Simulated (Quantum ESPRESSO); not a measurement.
Write an ASE script for Quantum ESPRESSO 7.5 that does the following.

* Task: relaxation of cell and atoms
* Functional: PBEsol
* Dispersion: rVV10
* Potentials or basis: PseudoDojo 0.4.1 SR PBE standard
* Cutoff: 1170 eV
* Density cutoff: 4680 eV
* k mesh: 8 × 8 × 8
* Occupations: fermi-dirac, width 0.05 eV
* Spin: no spin polarisation
* ASE optimiser: LBFGS
* rVV10 parameter b: 6.3
* Mixing beta: 0.5
* Most SCF iterations: 120
* SCF threshold: 4e-10 Ry

The structure of MgSe lies in MgSe.cif:

```cif
data_MgSe
_cell_length_a 4.19869781
_cell_length_b 4.19869781
_cell_length_c 4.19869781
_cell_angle_alpha 60.00000000
_cell_angle_beta 60.00000000
_cell_angle_gamma 60.00000000
_space_group_name_H-M_alt 'P1'
_space_group_name_Hall 'P 1'
_space_group_IT_number 1
loop_
_space_group_symop_operation_xyz
'x,y,z'
loop_
_atom_site_label
_atom_site_type_symbol
_atom_site_symmetry_multiplicity
_atom_site_Wyckoff_symbol
_atom_site_fract_x
_atom_site_fract_y
_atom_site_fract_z
_atom_site_occupancy
Se1 Se 1 a 0.7500000000 0.7500000000 0.7500000000 1
Mg1 Mg 1 a 0.0000000000 0.0000000000 0.0000000000 1
```

The cell comes from a database or a generator and needn't be the stable form of this composition.

The input as run:

run.py

```python
import numpy as np
from ase.calculators.espresso import Espresso, EspressoProfile
from ase.io import read

atoms = read('MgSe.cif')

input_data = {
    'control': {'calculation': 'scf', 'prefix': 'pwscf', 'outdir': './tmp', 'tprnfor': True, 'tstress': True, 'disk_io': 'low'},
    'system': {'ecutwfc': 86.0, 'nbnd': 20, 'input_dft': 'sla+pw+psx+psc+vv10', 'occupations': 'smearing', 'smearing': 'fd', 'degauss': 0.00367493},
    'electrons': {'conv_thr': 4e-10, 'electron_maxstep': 120, 'mixing_beta': 0.5},
}
pseudopotentials = {'Se': 'Se.upf', 'Mg': 'Mg.upf'}
profile = EspressoProfile(command='mpirun -n 2 pw.x -nk 2', pseudo_dir='pseudo')
dft = Espresso(profile=profile, input_data=input_data, pseudopotentials=pseudopotentials, kpts=(8, 8, 8), koffset=(0, 0, 0))
atoms.calc = dft

from ase.optimize import LBFGS
from ase.filters import FrechetCellFilter
done = LBFGS(FrechetCellFilter(atoms), trajectory='opt.traj').run(fmax=0.02, steps=30)
print('converged', done)
print('cell (A)', np.round(atoms.cell.cellpar(), 5))
print(f'energy {atoms.get_potential_energy():.8f} eV')
print('forces (eV/A)')
print(np.round(atoms.get_forces(), 6))
print('stress (eV/A^3, Voigt)')
print(np.round(atoms.get_stress(), 8))
print(f'Fermi level {dft.get_fermi_level():.4f} eV')
```

Potentials or basis: PseudoDojo 0.4.1 SR PBE standard.

The run is started by

```console
$ OMP_NUM_THREADS=1 python run.py
```

Results of the run:

```json
{
 "Relaxed volume": "25.50 Å³/atom",
 "Relaxed cell": "a = 4.163 Å, b = 4.163 Å, c = 4.163 Å, α = 60.00°, β = 60.00°, γ = 60.00°",
 "Space group after relaxing (to 0.05 Å)": "F-43m (No. 216)",
 "Energy gained by relaxing": "2.5 meV/atom",
 "Ionic steps": "3",
 "Pressure after relaxing": "0.0 GPa",
 "Band gap on the k mesh": "2.48 eV, direct"
}
```

Caveat: the potentials were made for another functional, which shifts forces and pressure; rVV10's parameter b was fitted to another functional.

Wall time 4.6 min on 2 MPI ranks on AMD EPYC (Zen 3), on a shared host, peak memory 0.4 GiB a rank.
